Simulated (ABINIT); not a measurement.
Crystal: CdH2O2.

```
CELL_PARAMETERS angstrom
3.83982 0.00000 0.00000
-1.91991 3.32538 0.00000
0.00000 0.00000 4.44139
ATOMIC_POSITIONS crystal
Cd 0.33333 0.66667 0.98730
O 0.66667 0.33333 0.21189
O 0.00000 0.00000 0.78619
H 0.66667 0.33333 0.43189
H 0.00000 0.00000 0.00808
```

The cell comes from a database or a generator and needn't be the stable form of this composition.

* Program: ABINIT 10.8.3 (patched build)
* Task: single point
* Functional: PBE
* Potentials or basis: JTH PAW PBE v2.0
* Cutoff: 680 eV
* k mesh: 8 × 8 × 6
* Occupations: fermi-dirac, width 0.05 eV
* Spin: no spin polarisation

On this cell: pressure -1.5 GPa; largest force 0.273 eV/Å; band gap on the k mesh 1.23 eV, indirect (least direct gap 1.76 eV).

The same run follows on a disturbed copy (atoms moved at random, drawn with an rms of 0.05 Å):

```
Cd O H
1.0
     3.83982    0.00000    0.00000
    -1.91991    3.32538    0.00000
     0.00000    0.00000    4.44139
Cd O H
1 2 2
Direct
  0.32732 0.66417 0.97982
  0.68154 0.32551 0.20112
  0.00608 0.00411 0.78846
  0.66579 0.33065 0.42661
  0.99059 0.97986 0.00745
```

Question: What does the disturbed cell give?

Answer: The energy moves by +5.4 meV/atom; pressure -1.4 GPa; largest force 1.223 eV/Å; band gap on the k mesh 1.21 eV, indirect (least direct gap 1.70 eV).

Forces on the atoms (eV/Å):
```
Cd   0.256 -0.126 -0.079
O   -0.314  0.084  1.179
O   -0.011 -0.064 -0.287
H    0.164 -0.028 -1.196
H   -0.094  0.134  0.383
```

Stress tensor (GPa, compression positive):
```
 0.26 -0.40  0.18
-0.40 -2.16  0.21
 0.18  0.21 -2.22
```

Caveats: the atomic spheres overlap.

A k mesh can miss the band edges.

Time and hardware: of two timed runs behind this (PBE single point; inputs of 5 atoms), the shorter took 1.7 min of wall time and the longer 6.1 min, on one thread of Arm Neoverse V2. Launch command: `abinit run.abi > log 2>&1`. The hosts were shared, so the times are rough.
